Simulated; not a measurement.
LaIO single point

Input file of the program:

```yaml
crystal:
  lattice:
    - [4.150647, 0.0, 0.0]
    - [0.0, 4.150647, 0.0]
    - [0.0, 0.0, 9.140639]
  atoms:
    - { symbol: La, position: [0.0, 0.5, 0.135] }
    - { symbol: La, position: [0.5, 0.0, 0.865] }
    - { symbol: O, position: [0.0, 0.0, 0.0] }
    - { symbol: O, position: [0.5, 0.5, 0.0] }
    - { symbol: I, position: [0.0, 0.5, 0.66] }
    - { symbol: I, position: [0.5, 0.0, 0.34] }
  symmetry: { tolerance: 0.0003 }
kpoints:
  mp_grid: { grid: [6, 6, 3], shift: [0, 0, 0] }
  band_path:
    path:
      - [0.0, 0.0, 0.0]
      - [0.0, 0.5, 0.0]
      - [0.5, 0.5, 0.0]
      - [0.0, 0.0, 0.0]
      - [0.0, 0.0, 0.5]
      - [0.0, 0.5, 0.5]
      - [0.5, 0.5, 0.5]
      - [0.0, 0.0, 0.5]
      - [0.0, 0.5, 0.0]
      - [0.0, 0.5, 0.5]
      - [0.5, 0.5, 0.0]
    npoints: 6
magnetization:
  spin_polarized: false
scf:
  occupations: { method: fermi_dirac }
  lower_state_search: "off"
  max_iter: 200
hamiltonian:
  pseudopotentials: { kind: paw }
  xc: pbe
basis:
  ecutwfc: 420
  fft_grid_basis: typed
output:
  forces: true
  stress: true
  eigenvalues: true
  bader: true
  populations: true
  elf: true
  write_potential: true
  volumetric_format: npy
  dos:
    e_range: [-12, 8]
    de: 0.05
    projected: { site_lists: { I: [I], La: [La], O: [O] } }
checkpoint:
  read: saved_state
```

The run starts from an earlier solution of this cell. 

Parts of the output:

```
La: projections on atomic orbitals take those of the free atom [Kr 4d10] 4f0 5s2 5p6 5d1 6s2, of charge +0.00 (hamiltonian.pseudopotentials.projection_atoms); the dataset's partial waves leave at most 1.9e-5 of an orbital's norm unspanned inside its sphere
Pseudopotentials: kind: paw
Pseudopotential: La, paw, valence charge 11, recommended cutoff 420 eV (normal), La.paw
Pseudopotential: O, paw, valence charge 6, recommended cutoff 420 eV (normal), O.paw
Pseudopotential: I, paw, valence charge 17, recommended cutoff 420 eV (normal), I.paw
Functional definition: PBE
  exchange = pbe_x(kappa = kappa, mu = beta*pi^2/3)
  correlation = pbe_c(beta = beta)
Crystal: 6 atoms, lattice volume = 157.474 Å³
Basis set: ecut = 420 eV, 3055 PW (Γ), exchange–correlation on 60×60×128 points (8 copies of the dense FFT grid, shifted against one another)
Bands: 41, of which v1, the nominal top of the filled ones, is band 34 counted from 1 (33 counted from 0)
Symmetry: 16 space group operations
Space group: P4/nmm (ITA 129), of the structure as read, at distance tolerance 1.6e-3 Å
k-points: 20 of 108
Initial density: read from a saved state, or passed on in memory by an earlier SCF of this step, an earlier step, the calling program or the single point that the run made first
Functional: x = pbe(κ = 0.804, μ = 0.2195), c = pbe(β = 0.0667)
Free energy (F): -28672.6119 eV
Harris-Foulkes:  -28672.6119 eV  (|F-HF|=1.43e-8)
Internal energy: -28672.6119 eV  (E = F + TS)
E sigma→0 (E₀):  -28672.6119 eV
Entropy (-TS):    0.0000 eV (-0.000 meV/atom)
Fermi energy:    9.3784 eV
--- Per-component energies (eV) ---
  E_band       = -787.3608
  E_kinetic    = 1111.8533
  E_local      = -5364.6337  (includes V_loc(G=0)·N_el)
  E_nonlocal   = 107.7507
  E_hartree    = 2567.7166
  E_xc         = -684.1516
  E_vxc        = -742.9258  (∫ρ·V_xc dr)
  E_paw        = -20783.5288  (= ΣΔE_a)
  E_vpaw       = -1034.8406  (= ΣTr[D̂ρ^β])
  E_aug_tail   = 0.0048  (compensation charges beyond the density's cutoff)
  E_ewald      = -5627.6232
  E_smearing   =  0.0000  (= −TS)
--- Forces (eV/Å), atoms counted from 1 ---
  atom   1  La     0.0000     0.0000    -0.6154
  atom   2  La     0.0000     0.0000     0.6154
  atom   3  O      0.0000     0.0000     0.0000
  atom   4  O      0.0000     0.0000     0.0000
  atom   5  I      0.0000     0.0000     0.0700
  atom   6  I      0.0000     0.0000    -0.0700
--- Stress (GPa, compression-positive) ---
        0.1511       0.0000       0.0000
        0.0000       0.1511       0.0000
        0.0000       0.0000      -0.2015
  P = ⅓ Tr σ = 0.0336 GPa (0.336 kbar)
--- Löwdin populations: 6 sites ---
  site symbol       q [e]
     0     La     10.2202
     1     La     10.2202
     2      O      6.5324
     3      O      6.5324
     4      I     17.1905
     5      I     17.1905
  spilling = 0.0017 (of n_electrons = 68.0000)
--- Bader charges: 6 sites ---
  site symbol  charge [e]  shift [e]
     0     La      1.9855     0.0003
     1     La      1.9855     0.0003
     2      O     -1.3074     0.0003
     3      O     -1.3074     0.0003
     4      I     -0.6782     0.0000
     5      I     -0.6782     0.0000
```

Origin: a database entry at a rescaled volume. Caveats: f levels without a U or exact exchange are poorly placed.

Timing: the run behind this (6 atoms in its input) took 34 s (wall time) on one thread (processor not recorded). The program was a development build.
